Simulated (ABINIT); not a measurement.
# TiSe (P6_3/mmc) in ABINIT: settings compared

One crystal, TiSe, is run at these levels: LDA, AM05, PBE; tasks: relaxation of cell and atoms, single point.

All numbers are computed with ABINIT 10.8.3 (patched build); they aren't measurements. Logs are shortened: lines on timing, memory, paths and dates and some standing lists are left out, and cuts for length are marked. The log counts tension as positive stress, the text compression.

## 1. Starting point

The structure is hexagonal, space group P6_3/mmc (No. 194). Conventional cell: a = 3.559 Å, b = 3.559 Å, c = 6.220 Å, α = 90.00°, β = 90.00°, γ = 120.00°. Se (site symmetry -6m2) is surrounded by 6 Ti at 2.58 Å. Ti (site symmetry -3m) is surrounded by 6 Se at 2.58 Å.

## 2. Relaxation of cell and atoms, LDA

run.abi

```
# Pseudopotentials
pp_dirpath "./"
pseudos "Se.GGA_PBE-JTH.xml, Ti.GGA_PBE-JTH.xml"

# Structure
acell 3*1.0 Angstrom
rprim
     3.5590000000     0.0000000000     0.0000000000
    -1.7795000000     3.0821844121     0.0000000000
     0.0000000000     0.0000000000     6.2200000000
ntypat 2
znucl 34 22
natom 4
typat 1 1 2 2
xred
     0.6666666667     0.3333333333     0.7500000000
     0.3333333333     0.6666666667     0.2500000000
     0.0000000000     0.0000000000     0.5000000000
     0.0000000000     0.0000000000     0.0000000000
chkprim 0
chksymtnons 0
tolsym 1.0e-6

# Plane-wave basis
ecut 18.0
pawecutdg 36.0
pawovlp -1

# k points
kptopt 1
ngkpt 7 7 4
nshiftk 1
shiftk 0.0 0.0 0.0

# Exchange and correlation
ixc 7

# Bands and occupations
nband 22
occopt 3
tsmear 0.05 eV

# SCF cycle
nstep 100
tolvrs 1.0e-9

# Output
iomode 3
prtwf 0
prtden 0
prteig 0
prtebands 0
enunit 2
prtvol 2

# Relaxation
ionmov 2
ntime 60
tolmxf 0.0001
optcell 2
dilatmx 1.08
ecutsm 0.5
```

Potentials or basis: JTH PAW PBE v2.0.

On the command line:

```sh
$ abinit run.abi > log 2>&1
```

run.abo:

```text
.Version 10.8.3 of ABINIT
 Symmetries : space group P6_3/m m c (#194); Bravais hP (primitive hexag.)
================================================================================
 Values of the parameters that define the memory need of the present run
     intxc =       0    ionmov =       2      iscf =      17    lmnmax =      18
     lnmax =       6     mgfft =      50  mpssoang =       3    mqgrid =    3429
     natom =       4  nloc_mem =       2    nspden =       1   nspinor =       1
    nsppol =       1      nsym =      24    n1xccc =       1    ntypat =       2
    occopt =       3   xclevel =       1
       mpw =        2133          nfft =       45000          nkpt =          24
 PAW method is used; the additional fine FFT grid is defined by:
   mgfftf=        72    nfftf =    115200
================================================================================
================================================================================

--------------------------------------------------------------------------------
------------- Echo of variables that govern the present computation ------------
--------------------------------------------------------------------------------
 -outvars: echo values of preprocessed input variables --------
            acell      1.8897261259E+00  1.8897261259E+00  1.8897261259E+00 Bohr
              amu      7.89600000E+01  4.78800000E+01
          chkprim           0
      chksymtnons           0
          dilatmx      1.08000000E+00
             ecut      1.80000000E+01 Hartree
           ecutsm      5.00000000E-01 Hartree
           enunit           2
           ionmov           2
              ixc           7
         kptrlatt        7    0    0      0    7    0      0    0    4
          kptrlen      4.70163860E+01
            natom           4
            nband          22
            ngfft          30      30      50
          ngfftdg          40      40      72
             nkpt          24
            nstep         100
             nsym          24
            ntime          60
           ntypat           2
           occopt           3
          optcell           2
        pawecutdg      3.60000000E+01 Hartree
          pawovlp     -1.0000000000E+00
           prtden           0
        prtebands           0
           prteig           0
           prtvol           2
            prtwf           0
            rprim      3.5590000000E+00  0.0000000000E+00  0.0000000000E+00
                      -1.7795000000E+00  3.0821844121E+00  0.0000000000E+00
                       0.0000000000E+00  0.0000000000E+00  6.2200000000E+00
          spgroup         194
           tolmxf      1.00000000E-04
           tolsym      1.00000000E-06
           tolvrs      1.00000000E-09
           tsmear      1.83746611E-03 Hartree
            typat      1  1  2  2
           useylm           1
           xangst      1.7795000000E+00  1.0273948040E+00  4.6650000000E+00
                      -6.9313288040E-17  2.0547896081E+00  1.5550000000E+00
                       3.2927364539E-17  5.7031868341E-17  3.1100000000E+00
                       3.2927364539E-17  5.7031868341E-17  0.0000000000E+00
            xcart      3.3627676411E+00  1.9414948028E+00  8.8155723774E+00
                      -1.3098313128E-16  3.8829896056E+00  2.9385241258E+00
                       6.2223701026E-17  1.0777461161E-16  5.8770482516E+00
                       6.2223701026E-17  1.0777461161E-16  0.0000000000E+00
             xred      6.6666666667E-01  3.3333333333E-01  7.5000000000E-01
                       3.3333333333E-01  6.6666666667E-01  2.5000000000E-01
                       1.8503717077E-17  1.8503717077E-17  5.0000000000E-01
                       1.8503717077E-17  1.8503717077E-17  0.0000000000E+00
            znucl       34.00000   22.00000

================================================================================

 chkinp: Checking input parameters for consistency.
[... 885 lines left out ...]
  -0.34022   -0.30281   -0.03372    0.09393    0.10768    0.11716    0.13041    0.17362
   0.17782    0.23856    0.23911    0.25460    0.27383    0.27916
      occupation numbers for kpt#   2
   2.00000    2.00000    2.00000    2.00000    2.00000    2.00000    2.00000    2.00000
   2.00000    2.00000    2.00000    2.00000    2.00000    2.00000    2.00000    2.00000
   2.00000    0.92871    0.78325    0.00028    0.00000    0.00000
 kpt#   3, nband= 22, wtk=  0.03061, kpt=  0.2857  0.0000  0.0000 (reduced coord)
[... 160 lines left out ...]
  -1.84287   -1.84287   -0.98646   -0.98646   -0.98546   -0.98546   -0.98274   -0.98274
  -0.27738   -0.27738   -0.01523   -0.01523    0.05999    0.05999    0.08153    0.08153
   0.20503    0.20503    0.29274    0.29274    0.30111    0.30111
      occupation numbers for kpt#  23
   2.00000    2.00000    2.00000    2.00000    2.00000    2.00000    2.00000    2.00000
   2.00000    2.00000    2.00000    2.00000    2.00000    2.00000    2.00000    2.00000
   2.00000    2.00000    0.00000    0.00000    0.00000    0.00000
 kpt#  24, nband= 22, wtk=  0.03061, kpt=  0.2857  0.2857  0.5000 (reduced coord)
  -1.84284   -1.84284   -0.98561   -0.98561   -0.98540   -0.98540   -0.98393   -0.98393
  -0.27503   -0.27503    0.00297    0.00297    0.04392    0.04392    0.05991    0.05991
   0.21772    0.21772    0.28214    0.28214    0.29987    0.29987
      occupation numbers for kpt#  24
   2.00000    2.00000    2.00000    2.00000    2.00000    2.00000    2.00000    2.00000
   2.00000    2.00000    2.00000    2.00000    2.00000    2.00000    2.00000    2.00000
   1.99997    1.99997    0.00000    0.00000    0.00000    0.00000
 Fermi (or HOMO) energy (eV) =   6.48445   Average Vxc (eV)= -11.84351
 Eigenvalues (   eV  ) for nkpt=  24  k points:
 kpt#   1, nband= 22, wtk=  0.00510, kpt=  0.0000  0.0000  0.0000 (reduced coord)
 -50.17034  -50.16069  -26.92951  -26.78395  -26.68838  -26.68838  -26.67618  -26.67618
  -9.53687   -8.35771   -1.28386    3.23818    3.23818    3.46449    4.33132    5.76209
   5.76209    6.25065    6.25065    6.51132    6.51132    7.65360
 kpt#   2, nband= 22, wtk=  0.03061, kpt=  0.1429  0.0000  0.0000 (reduced coord)
 -50.16695  -50.15742  -26.91994  -26.77883  -26.72266  -26.70726  -26.69601  -26.68329
  -9.25798   -8.23994   -0.91763    2.55601    2.93006    3.18797    3.54857    4.72440
   4.83878    6.49160    6.50648    6.92793    7.45131    7.59632
 kpt#   3, nband= 22, wtk=  0.03061, kpt=  0.2857  0.0000  0.0000 (reduced coord)
 -50.15931  -50.15006  -26.89855  -26.79861  -26.77693  -26.76682  -26.71313  -26.69922
  -8.53401   -7.93460    0.03097    0.89768    1.36024    2.14382    2.90393    4.16858
   4.80399    6.16908    7.02127    7.41886    7.64297    8.05340
 kpt#   4, nband= 22, wtk=  0.03061, kpt=  0.4286  0.0000  0.0000 (reduced coord)
 -50.15318  -50.14414  -26.88261  -26.85733  -26.83147  -26.75787  -26.72681  -26.71195
  -7.86847   -7.54675   -0.87165    0.42318    0.92245    1.81087    2.56347    3.97712
   4.57492    5.61149    7.09121    8.19753    8.21555    8.36860
 kpt#   5, nband= 22, wtk=  0.03061, kpt=  0.1429  0.1429  0.0000 (reduced coord)
[... 64 lines left out ...]
 -50.15677  -50.15677  -26.83834  -26.83834  -26.76245  -26.76245  -26.70630  -26.70630
  -8.40992   -8.40992    0.61503    0.61503    2.13402    2.13402    3.26650    3.26650
   6.07790    6.07790    6.54666    6.54666    7.84202    7.84202
 kpt#  22, nband= 22, wtk=  0.06122, kpt=  0.2857  0.1429  0.5000 (reduced coord)
 -50.15001  -50.15001  -26.82607  -26.82607  -26.81524  -26.81524  -26.73063  -26.73063
  -7.84494   -7.84494    0.06145    0.06145    1.64756    1.64756    2.53368    2.53368
   5.65401    5.65401    7.22525    7.22525    8.22498    8.22498
 kpt#  23, nband= 22, wtk=  0.03061, kpt=  0.4286  0.1429  0.5000 (reduced coord)
 -50.14700  -50.14700  -26.84304  -26.84304  -26.81570  -26.81570  -26.74182  -26.74182
  -7.54791   -7.54791   -0.41448   -0.41448    1.63253    1.63253    2.21847    2.21847
   5.57916    5.57916    7.96578    7.96578    8.19356    8.19356
 kpt#  24, nband= 22, wtk=  0.03061, kpt=  0.2857  0.2857  0.5000 (reduced coord)
 -50.14625  -50.14625  -26.81979  -26.81979  -26.81402  -26.81402  -26.77417  -26.77417
  -7.48385   -7.48385    0.08075    0.08075    1.19524    1.19524    1.63019    1.63019
   5.92441    5.92441    7.67730    7.67730    8.15979    8.15979
 Total charge density [el/Bohr^3]
)     Maximum=    1.4293E+00  at reduced coord.    0.0000    0.0000    0.5000
)Next maximum=    1.4293E+00  at reduced coord.    0.0000    0.0000    0.0000
)     Minimum=   -1.1255E-02  at reduced coord.    0.3250    0.6500    0.2500
)Next minimum=   -1.1255E-02  at reduced coord.    0.3250    0.6750    0.2500
   Integrated=    3.6000E+01

--- !EnergyTerms
iteration_state     : {dtset: 1, itime: 6, icycle: 1, }
comment             : Components of total free energy in Hartree
kinetic             :  2.28901052268606E+01
hartree             :  2.78461977654145E+01
xc                  : -1.91868393649623E+01
Ewald energy        : -1.02712739508367E+02
psp_core            :  9.37301587890515E+00
local_psp           : -8.09545843021874E+01
PAW spherical_terms :  5.81743108123356E+00
internal            : -1.36927413223103E+02
'-kT*entropy'       : -8.22223106800000E-04
total_energy        : -1.36928235446210E+02
total_energy_eV     : -3.72600710270745E+03
...

--- !EnergyTermsDC
iteration_state     : {dtset: 1, itime: 6, icycle: 1, }
comment             : '"Double-counting" decomposition of free energy'
band_energy         : -1.87963774172575E+01
Ewald energy        : -1.02712739508367E+02
psp_core            :  9.37301587890515E+00
xc_dc               : -3.22258473563555E+01
PAW spherical_terms :  7.43453558012046E+00
internal            : -1.36927412822955E+02
'-kT*entropy'       : -8.22223106800000E-04
total_energy_dc     : -1.36928235046062E+02
total_energy_dc_eV  : -3.72600709181885E+03
...

--- !EnergyTermsWithPAWCore
iteration_state     : {dtset: 1, itime: 6, icycle: 1, }
comment             : 'Components of total free energy, including PAW core contributions'
Total energy        : -6.55806380541095E+03
Total energy DC     : -6.55806380501080E+03
Total energy (eV)   : -1.78454007234825E+05
Total energy DC (eV): -1.78454007223937E+05
...

 Cartesian components of stress tensor (hartree/bohr^3)
  sigma(1 1)=  4.70660000E-07  sigma(3 2)=  0.00000000E+00
  sigma(2 2)=  4.70659565E-07  sigma(3 1)=  0.00000000E+00
  sigma(3 3)=  3.28935633E-07  sigma(2 1)=  0.00000000E+00

-Cartesian components of stress tensor (GPa)         [Pressure= -1.2457E-02 GPa]
- sigma(1 1)=  1.38472953E-02  sigma(3 2)=  0.00000000E+00
- sigma(2 2)=  1.38472825E-02  sigma(3 1)=  0.00000000E+00
- sigma(3 3)=  9.67762045E-03  sigma(2 1)=  0.00000000E+00

== END DATASET(S) ==============================================================
================================================================================

 -outvars: echo values of variables after computation  --------
            acell      6.3039570301E+00  6.3039570301E+00  1.2653298605E+01 Bohr
           etotal     -1.3692823505E+02
            fcart      1.0678392993E-29 -4.3156211483E-29 -0.0000000000E+00
                      -3.2035178979E-29  3.0825865345E-29 -0.0000000000E+00
                       1.0678392993E-29  6.1651730690E-30 -0.0000000000E+00
                       1.0678392993E-29  6.1651730690E-30 -0.0000000000E+00
            rprim      1.0000000000E+00  0.0000000000E+00  0.0000000000E+00
                      -5.0000000000E-01  8.6602540379E-01  0.0000000000E+00
                       0.0000000000E+00  0.0000000000E+00  1.0000000000E+00
           strten      4.7066000037E-07  4.7065956485E-07  3.2893563333E-07
                       0.0000000000E+00  0.0000000000E+00  0.0000000000E+00
           xangst      1.6679551983E+00  9.6299438273E-01  5.0218779450E+00
                       2.7291847270E-16  1.9259887655E+00  1.6739593150E+00
                       3.0863371086E-17  5.3456926815E-17  3.3479186300E+00
                       3.0863371086E-17  5.3456926815E-17  0.0000000000E+00
             xred      6.6666666667E-01  3.3333333333E-01  7.5000000000E-01
                       3.3333333333E-01  6.6666666667E-01  2.5000000000E-01
                       1.8503717077E-17  1.8503717077E-17  5.0000000000E-01
                       1.8503717077E-17  1.8503717077E-17  0.0000000000E+00
 Calculation completed.
```

Wall time 3.2 min (1 thread of Arm Neoverse V2, shared host); peak memory 0.13 GiB.

What came out:

| Item | Value |
| --- | --- |
| Free energy | -3726.0071 eV |
| Relaxed volume | 16.13 Å³/atom |
| Relaxed cell | a = 3.336 Å, b = 3.336 Å, c = 6.696 Å, α = 90.00°, β = 90.00°, γ = 120.00° |
| Space group after relaxing (to 0.05 Å) | P6_3/mmc (No. 194) |
| Energy gained by relaxing | 66.0 meV/atom |
| Ionic steps | 6 |
| Pressure after relaxing | 0.0 GPa |
| Band gap on the k mesh | none (metal or under the smearing width) |
| Valence electrons inside the program's atomic spheres | Se 4.14; Ti 10.30 |

Step by step:
```csv
step,energy change (eV),largest force (eV/Å),pressure (GPa),volume (Å³)
1,0.0000,0.0000,-3.59,68.23
2,-0.0347,0.0000,-2.50,67.48
3,-0.1732,0.0000,5.97,62.59
4,-0.2084,0.0000,4.95,62.82
5,-0.2637,0.0000,-0.30,64.64
6,-0.2639,0.0000,-0.01,64.53
```

Final structure:
```xyz
4
Lattice="3.3359 0.0000 0.0000 -1.6680 2.8890 0.0000 0.0000 0.0000 6.6958" Properties=species:S:1:pos:R:3 pbc="T T T"
Se    1.6680    0.9630    5.0219
Se    0.0000    1.9260    1.6740
Ti    0.0000    0.0000    3.3479
Ti    0.0000    0.0000    0.0000
```

Levels at points of the mesh, in eV from the Fermi level:
| k point | band 16 | band 17 | band 18 | band 19 | band 20 | band 21 |
| --- | --- | --- | --- | --- | --- | --- |
| (0.00, 0.00, 0.00) | -0.72 | -0.72 | -0.23 | -0.23 | 0.03 | 0.03 |
| (0.00, 0.00, 0.50) | -2.51 | -0.06 | -0.06 | 0.41 | 0.41 | 0.41 |

Caveat: the PAW data sets were made with another functional, which shifts forces and pressure a little. LDA usually gives volumes a few per cent too small.

(Continued in part 2 of 2.)
